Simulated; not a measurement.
# Equation of state of K4ZnP2 and its gap

A database entry relaxed whole under r2SCAN (R-3m):

```xyz
7
Lattice="2.8166 1.6262 8.6942 -2.8166 1.6262 8.6942 0.0000 -3.2523 8.6942" Properties=species:S:1:pos:R:3 pbc="T T T"
K     0.0000    0.0000   10.0279
K     0.0000    0.0000   16.0545
K     0.0000    0.0000    5.4336
K     0.0000    0.0000   20.6488
Zn    0.0000    0.0000    0.0000
P     0.0000    0.0000    2.1935
P     0.0000    0.0000   23.8890
```

The cell was scaled uniformly, its shape held, and the atoms relaxed at each volume with plane-wave PAW DFT (r2SCAN, 500 eV, 6×6×6 Γ-centred mesh, fermi-dirac occupations of width 0.020 eV; no spin, no spin-orbit coupling). One row is withheld.

| volume (Å³/atom) | energy over the lowest (meV/atom) | pressure (GPa) | gap over mesh and path (eV) |
| --- | --- | --- | --- |
| 32.085 | 8.1 | 1.33 | 1.495 |
| 32.767 | 3.5 | 0.84 | 1.441 |
| 33.450 | 0.9 | 0.40 | 1.388 |
| 34.133 | 0.0 | 0.01 | 1.337 |
| 34.815 | ? | ? | ? |
| 35.498 | 2.9 | -0.66 | 1.240 |
| 36.181 | 6.3 | -0.95 | 1.193 |

Q: Fit the pressures of the other rows to the third-order Birch-Murnaghan form.

A: With f = [(V₀/V)^(2/3) − 1]/2 and P = 3B₀f(1 + 2f)^(5/2)[1 + 3(B₀′ − 4)f/2], least squares gives V₀ = 34.15 Å³ an atom, B₀ = 18.6 GPa and B₀′ = 4.4; the rows miss the fit by less than 0.01 GPa. The slope of the energies differs from these pressures by less than 0.05 GPa.

Q: How does the gap move with volume?

A: A parabola in ln(V/V₀) through the other rows has the slope dE_g/d ln V = -2.5 eV at V₀, so by B₀ the gap moves by +135 meV a GPa at this fixed shape: it widens under pressure.

Q: What does the withheld row hold?

A: The fit gives -0.34 GPa at 34.815 Å³; the run gave -0.34 GPa and 0.7 meV an atom. Its gap is 1.287 eV, against 1.288 eV from the parabola.

Caveats: the shape of the cell was held, so B₀ is an upper bound where the axes differ in stiffness; 0 K, fixed nuclei; the symmetry was kept, and this need not be the phase that is stable at 0 K; one mesh for all volumes; r2SCAN gaps lie as a rule under measured ones; the slope of the gap can be off by tens of per cent, more where shallow d levels or spin-orbit coupling act on the edges; pressure is positive in compression.

Run times: 8 timed runs behind this (inputs of 7 atoms) took 74 s to 1.8 min of wall time each (median 95 s), on 2 threads of Intel Xeon Platinum 8259CL (Skylake/Cascade Lake). Launch command: `dft run input.yaml --threads 2 --pin off --max-ram 5632MiB --backend cpu --events-out ev --progress --plain --runs-dir out`. The hosts were shared, so the times are rough. The program was a development build.
